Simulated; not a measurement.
**What DFT gives for CdPd3O4**

```
Cd Pd O
1.0
     5.72440    0.00000    0.00000
     0.00000    5.72440    0.00000
     0.00000    0.00000    5.72440
Cd Pd O
2 6 8
Direct
  0.00000 0.00000 0.00000
  0.50000 0.50000 0.50000
  0.25000 0.00000 0.50000
  0.50000 0.75000 0.00000
  0.75000 0.00000 0.50000
  0.50000 0.25000 0.00000
  0.00000 0.50000 0.75000
  0.00000 0.50000 0.25000
  0.25000 0.25000 0.25000
  0.25000 0.75000 0.75000
  0.75000 0.75000 0.25000
  0.75000 0.25000 0.75000
  0.75000 0.75000 0.75000
  0.75000 0.25000 0.25000
  0.25000 0.25000 0.75000
  0.25000 0.75000 0.25000
```

Single point with r2SCAN, no spin polarisation. Cutoff 500 eV, PAW datasets, 6×6×6 Γ-centred k mesh, fermi-dirac filling (width 0.1 eV).

Problem. Is it stable against the elements?

Solution. -0.75 eV an atom against the elements' usual phases (free molecules for gases, crystals otherwise, with no correction for O₂ or N₂), so it is bound against them; other compounds may still compete. Relaxing would lower it.

Problem. What do density and ELF say about some of the short contacts?

Solution. Pd–O at 2.02 Å: least valence density 0.73 e/Å³ and ELF 0.21 there. Cd–O at 2.48 Å: least valence density 0.26 e/Å³ and ELF 0.10 there. These are pseudo-fields; inside the PAW spheres they differ from the all-electron ones.

Problem. Which element gives electrons and which takes them?

Solution. Bader charges in e: Cd +1.34, Pd +0.86, O -0.98. In the mean Cd gives up most and O takes most.

Problem. Metal or insulator?

Solution. It is a metal on this mesh, though the bands barely overlap, with about 1.8 states/eV a cell as the mean within 0.25 eV of the Fermi level, mostly Pd d (73 %) and O p (19 %).

Problem. What does the stress say?

Solution. The pressure is 3.6 GPa (compression positive), so with the atoms held at these fractions the cell would first expand.

Origin: a database entry at a rescaled volume.

Time and hardware: the run behind this (16 atoms in its input) needed 2.1 min (wall time) on one thread (processor not recorded). The program was a development build.
